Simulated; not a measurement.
Ga$_{2}$O$_{3}$: Fe on a Ga site

These are results of DFT PBE, scalar-relativistic, plane waves, PAW, not measurements. Settings: 420 eV cutoff, 2×2×2 k-mesh, shifted by half a step, Gaussian smearing of 0.01 eV, collinear spin.

Host crystal, relaxed:

```yaml
crystal:
  lattice:
    - [6.22710, -1.54165, 0.00622]
    - [6.22710, 1.54165, 0.00622]
    - [-1.39798, 0.00000, 5.70894]
  atoms:
    - { symbol: Ga, position: [0.34150, 0.34150, 0.68582] }
    - { symbol: Ga, position: [0.65850, 0.65850, 0.31418] }
    - { symbol: Ga, position: [0.91007, 0.91007, 0.20527] }
    - { symbol: Ga, position: [0.08993, 0.08993, 0.79473] }
    - { symbol: O, position: [0.50398, 0.50398, 0.74331] }
    - { symbol: O, position: [0.49602, 0.49602, 0.25669] }
    - { symbol: O, position: [0.82630, 0.82630, 0.43567] }
    - { symbol: O, position: [0.17370, 0.17370, 0.56433] }
    - { symbol: O, position: [0.16351, 0.16351, 0.10920] }
    - { symbol: O, position: [0.83649, 0.83649, 0.89080] }
```

Supercell of 20 atoms, rows in host cell vectors: -2 2 0; -1 0 0; -1 1 1. Atoms relax at the host's cell from a start displaced at random by 0.06 Å near the defect, so other minima may exist. The cell is small, so energies carry finite-size errors of tenths of an eV. The host's Kohn–Sham gap is 2.01 eV. Atoms are taken from and returned to the elements' standard states.

Defect: Fe on a Ga site at (0.341, 0.341, 0.686) of the host cell.

Problem. What is the formation energy of the neutral defect?

Solution. 1.80 eV.

Problem. Does the neutral defect carry a moment, and how do its surroundings relax?

Solution. It changes the cell's moment by 5.00 μB. The nearest neighbours before are 3 O at 1.97 Å, 1 O at 2.04 Å, 2 O at 2.11 Å; after relaxation the atoms near the site are 2 O at 1.96 Å, 1 O at 1.98 Å, 1 O at 2.09 Å, 1 O at 2.17 Å, 1 O at 2.18 Å; the largest move is 0.06 Å.

Cost: 2 runs of about 6.6 core-minutes in all, on AMD EPYC (Zen 3) (shared hosts).